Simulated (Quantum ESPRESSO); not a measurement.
Write the native input for Quantum ESPRESSO 7.5 that does the following.

```
Task                : single point
Functional          : PBEsol
Potentials or basis : GBRV 1.5 PBEsol
Cutoff              : 612 eV
Density cutoff      : 4898 eV
k mesh              : 8 × 8 × 7
Occupations         : fermi-dirac, width 0.05 eV
Spin                : collinear spin, ferromagnetic start
Starting moments    : [0.0, 1.0] μB
Hubbard terms       : Ni d U = 4 eV, Pt d U = 4 eV
Hubbard projectors  : ortho-atomic
Mixing beta         : 0.3
Most SCF iterations : 120
SCF threshold       : 4e-10 Ry
```

Crystal: NiPt.

```xyz
2
Lattice="2.7099 0.0000 0.0000 0.0000 2.7099 0.0000 0.0000 0.0000 3.5783" Properties=species:S:1:pos:R:3 pbc="T T T"
Pt    0.0000    0.0000    0.0000
Ni    1.3550    1.3550    1.7892
```

The cell comes from a database or a generator and needn't be the stable form of this composition.

The input as run:

pw.in

```
&CONTROL
  calculation = 'scf'
  prefix = 'pwscf'
  outdir = './tmp'
  pseudo_dir = './pseudo'
  tprnfor = .true.
  tstress = .true.
  disk_io = 'nowf'
/
&SYSTEM
  ibrav = 0
  A = 2.70993979
  nat = 2
  ntyp = 2
  ecutwfc = 45
  ecutrho = 360
  nbnd = 28
  occupations = 'smearing'
  smearing = 'fd'
  degauss = 0.00367493
  nspin = 2
  starting_magnetization(1) = 0
  starting_magnetization(2) = 0.0556
/
&ELECTRONS
  conv_thr = 4d-10
  electron_maxstep = 120
  mixing_beta = 0.3
/
ATOMIC_SPECIES
Pt   195.0840 pt_pbesol_v1.4.uspp.F.UPF
Ni    58.6934 ni_pbesol_v1.4.uspp.F.UPF
CELL_PARAMETERS alat
   1.0000000015    0.0000000000    0.0000000000
   0.0000000000    1.0000000015    0.0000000000
   0.0000000000    0.0000000000    1.3204426213
ATOMIC_POSITIONS alat
Pt     0.0000000000    0.0000000000    0.0000000000
Ni     0.5000000008    0.5000000008    0.6602213107
K_POINTS automatic
8 8 7 0 0 0
HUBBARD {ortho-atomic}
U Pt-5d 4.0
U Ni-3d 4.0
```

Potentials or basis: GBRV 1.5 PBEsol.

Launch:

```bash
$ OMP_NUM_THREADS=1 mpirun -n 2 pw.x -nk 2 -in pw.in > pw.out
```

It gave:

```json
{"Pressure": "5.1 GPa", "Band gap on the k mesh": "none (metal or under the smearing width)", "Net moment": "1.43 μB per cell", "Absolute moment": "1.61 μB per cell", "Site moments": "Pt +0.31; Ni +1.19 μB", "Valence electrons inside the program's atomic spheres": "Pt 13.71; Ni 16.89"}
```

Caveat: the U is typed as a test and isn't derived for this compound.

Run time: 38 s on 2 MPI ranks on AMD EPYC 7R43 64-Core Processor (Zen 3), with other jobs on the host, peak memory 0.24 GiB a rank.
